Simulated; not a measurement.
The calculation used DFT PBE, scalar-relativistic, plane waves, PAW. All cells share a 420 eV cutoff and Γ-centred k meshes spaced at most about 0.3 Å⁻¹ (about 0.25 or finer for metals, 2π included). Spin is collinear.

Temperature and zero-point effects are left out.

Two relaxed structures of GdBi:

A. (parallel moments up to 7.0 μB)

```xyz
2
Lattice="0.0000 3.2027 3.2027 3.2027 0.0000 3.2027 3.2027 3.2027 0.0000" Properties=species:S:1:pos:R:3 pbc="T T T"
Gd    0.0000    0.0000    0.0000
Bi    3.2027    3.2027    3.2027
```

B. (parallel moments up to 7.1 μB)

```xyz
2
Lattice="3.9260 0.0000 0.0000 0.0000 3.9260 0.0000 0.0000 0.0000 3.9260" Properties=species:S:1:pos:R:3 pbc="T T T"
Gd    1.9630    1.9630    1.9630
Bi    0.0000    0.0000    0.0000
```

Question: Which form is favoured at zero pressure, and by what margin per atom?

Answer: A is lower, by 226 meV/atom. A has the rock salt type, space group Fm-3m (No. 225), 32.8 Å³/atom and no gap on its mesh; B has the caesium chloride type, space group Pm-3m (No. 221), 30.3 Å³/atom and no gap. Counting all near atoms (those within 1.25 times the shortest distance at each site; a plus sign parts nearer from farther groups), A has Gd 6, Bi 6 and B has Gd 8+6, Bi 8+6. The lower one is the more open, so pressure narrows the difference. In A, around Gd lie 6 Bi at 3.20 Å; around Bi lie 6 Gd at 3.20 Å. In B, Gd is surrounded by 8 Bi at 3.40 Å and 6 Gd at 3.93 Å; Bi has 8 Gd at 3.40 Å and 6 Bi at 3.93 Å. Origin: A, reached from a Materials Project cell; B, invented.

Spin–orbit coupling, which can matter for Bi, is left out. The 4f shell of Gd is treated without a Hubbard U, which places its levels poorly. The magnetic state reached may not be the lowest. Cells relaxed within their symmetry can be saddle points. Some types were kept out of the candidates beforehand, so the set may lack a known form.
